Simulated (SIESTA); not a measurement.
The system is Ga2AsP.

```
As Ga P
1.0
     1.96511    1.13456    6.41726
    -1.96511    1.13456    6.41726
     0.00000   -2.26911    6.41726
As Ga P
1 2 1
Cartesian
  0.0000 0.0000 16.8466
  0.0000 0.0000 9.5779
  0.0000 0.0000 0.0471
  0.0000 0.0000 7.2190
```

The cell comes from a database or a generator and needn't be the stable form of this composition.

Base run:

| Quantity | Value |
| --- | --- |
| Program | SIESTA 5.4.2 |
| Functional | PBEsol |
| Potentials or basis | PseudoDojo 0.4 standard (PBEsol files) |
| Basis | DZP (energy shift 0.003 Ry; two zetas on semicore shells) |
| Grid cutoff | 800 Ry |
| Energy shift | 0.003 Ry |
| k mesh | 8 × 8 × 8 |
| Occupations | fermi-dirac, width 0.05 eV |
| Spin | no spin polarisation |

Its results: band gap on the k mesh 1.07 eV, direct; pressure 0.3 GPa; largest force 0.062 eV/Å.

Q: The run is repeated on the same cell with these changes: functional from PBEsol to LDA; potentials or basis from PseudoDojo 0.4 standard (PBEsol files) to PseudoDojo 0.4 standard (LDA files). What comes out?

A: Band gap on the k mesh 0.95 eV, direct; pressure -2.0 GPa; largest force 0.044 eV/Å.

Caveats: the basis of atomic orbitals isn't converged, which shifts pressures, moduli and gaps.

One of the runs behind this, the PBEsol band structure (4 atoms in its input), took 9.1 min on one thread of Arm Neoverse V2. The command was `siesta < Ga2AsP.fdf > Ga2AsP.out 2>&1`. The host was shared, so the time is rough.
